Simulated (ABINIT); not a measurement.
Runs of ABINIT 10.8.3 (patched build) on SbAs. Symmetry: R3m, No. 160, trigonal system. Conventional cell: a = 4.065 Å, b = 4.065 Å, c = 11.150 Å, α = 90.00°, β = 90.00°, γ = 120.00°. Around Sb (site symmetry 3m) lie 3 As at 2.73 Å. Around As (site symmetry 3m) lie 3 Sb at 2.73 Å. The cell is a database's computed one.

```csv
task,level,potentials or basis,k mesh,cutoff (eV),fine-grid cutoff,mesh quality,gap on the mesh (eV),largest force (eV/Å)
band structure,LDA,JTH PAW LDA v2.0,8 × 8 × 8,408,816.342 eV,not flagged,none,-
single point,LDA,JTH PAW LDA v2.0,3 × 3 × 3,408,816.342 eV,coarse,1.41,(a)
single point,LDA,JTH PAW LDA v2.0,10 × 10 × 10,408,816.342 eV,not flagged,none,0.01
band structure,LDA-PZ,JTH PAW LDA v2.0,8 × 8 × 8,408,816.342 eV,not flagged,none,0.01
```

Alike in all rows: no spin polarisation; cell as given; smearing fermi-dirac 0.05 eV.

Task: Fill in the values left out.

Result: (a) 0.22.

Caveats: some runs use coarse meshes; spin-orbit coupling is left out, which moves the levels of the heavy elements (some runs); an odd mesh through Γ misses points on the zone boundary, where band edges often lie (some runs).

A k mesh can miss the band edges, and the runs leave out spin-orbit coupling on As, Sb.

A gap of «none» marks a metal or a gap under the smearing width.

Not every run made on this cell is shown here.

Wall time of the runs with 2 atoms in the input: LDA band structure, 42 s on one thread of Arm Neoverse V2; LDA single point (2 runs), 5.4 to 79 s each on one thread of Arm Neoverse V1; LDA-PZ band structure, 53 s on one thread of Arm Neoverse V1. Launch command: `abinit run.abi > log 2>&1`. This isn't a like-for-like benchmark. The hosts were shared with other jobs.
